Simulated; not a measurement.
# Si2Mo

```xyz
3
Lattice="-1.6021 1.6021 3.9081 1.6021 -1.6021 3.9081 1.6021 1.6021 -3.9081" Properties=species:S:1:pos:R:3 pbc="T T T"
Si    0.0000    0.0000    5.1944
Si    0.0000    0.0000    2.6218
Mo    0.0000    0.0000    0.0000
```

Atoms are numbered in the order listed.

The cell is the one relaxed in the Materials Project (mp-2592), not relaxed further here; entries there can be hypothetical.

Levels of theory: DFT, r2SCAN, all-electron LAPW, scalar-relativistic; DFT, r2SCAN, PAW with the program's default frozen-core files, scalar-relativistic.

For LAPW: a Γ-centred 14×14×14 k mesh, Fermi–Dirac smearing of 0.03 eV, basis error target 1 meV/atom, no spin polarisation. PAW takes a cutoff of 500 eV at this cell (files made with PBE, cores remade for this functional). The runs share mesh, smearing and spin set-up. Values come from LAPW unless marked.

- Pressure at this cell: -2.3 kbar
- Band gap: none: bands cross the Fermi level, a metal
- Stress xx, yy, zz (compression positive): -0.37, -0.37, 0.04 GPa
- Largest force: 0.020 eV/Å on Si1
- Density of states at the Fermi level (0.2 eV bin): 0.21 states/eV per cell
- Löwdin charges (with 0.21 e of the cell spilling out of the atomic basis, so their sizes and signs hang on that basis): Si1 0.15, Mo3 -0.09 e
- Bader charges (from the PAW run): Si1 -0.08, Mo3 +0.16 e
- Volume per atom: 13.38 Å³

Timing: of two timed runs behind this (inputs of 3 atoms), the shorter needed 65 s of wall time and the longer 95 s, on one thread (processor not recorded). The program was a development build.
